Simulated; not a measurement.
A relaxed cell of MnPt₃ is given with its symmetry left out. It was relaxed at this level from a cell as deposited in COD.

All numbers below come from an electronic-structure code, DFT PBE, scalar-relativistic, plane waves, PAW. Cutoff 420 eV, Γ-centred mesh, Gaussian smearing, collinear spin.

```
Mn Pt
1.0
     3.92658    0.00000    0.00000
     0.00000    3.92658    0.00000
     0.00000    0.00000    3.92658
Mn Pt
1 3
Cartesian
  0.0000 0.0000 0.0000
  0.0000 1.9633 1.9633
  1.9633 0.0000 1.9633
  1.9633 1.9633 0.0000
```

The zero of energy is the elements' standard structures at the same level; no fitted shifts are applied.

(1) What space group does it have?

(2) What is its formation energy per atom?

(3) Is it a metal?

(4) Which magnetic moments does it keep?

Answers

(1) Pm-3m (No. 221), the Cu3Au (L1_2) type. Conventional cell: a = 3.927 Å. Mn is surrounded by 12 Pt at 2.78 Å; around Pt lie 4 Mn at 2.78 Å and 8 Pt at 2.78 Å.

(2) −0.34 eV/atom. It lies below the elements, which doesn't yet make it stable against other compounds or structures.

(3) Yes, bands cross the Fermi level on the 12×12×12 mesh.

(4) 1.06 μB per atom net, the space between the atoms included; by site: Mn 3.8; Pt 0.1 (×3) μB.

The last run used collinear spin, a 12×12×12 mesh for its 4-atom cell and Gaussian smearing of 0.10 eV. Spin–orbit coupling, which can matter for Pt, is left out. Another magnetic order may lie lower. A structure relaxed within its symmetry needn't be a true minimum.

Wall-clock times with 4 atoms in the input, where recorded: PBE single point, 6.6 s; PBE cell relaxation (2 runs), 23 s to 2.5 min each. They ran on one thread of AMD EPYC 7R43 (Zen 3). Launch command: `dft run input.yaml --threads 1 --pin off --max-ram 2560MiB --backend cpu --events-out ev --progress --plain --runs-dir out`. The times give a sense of scale, and aren't a controlled comparison. The hosts were shared, and the program was a development build.
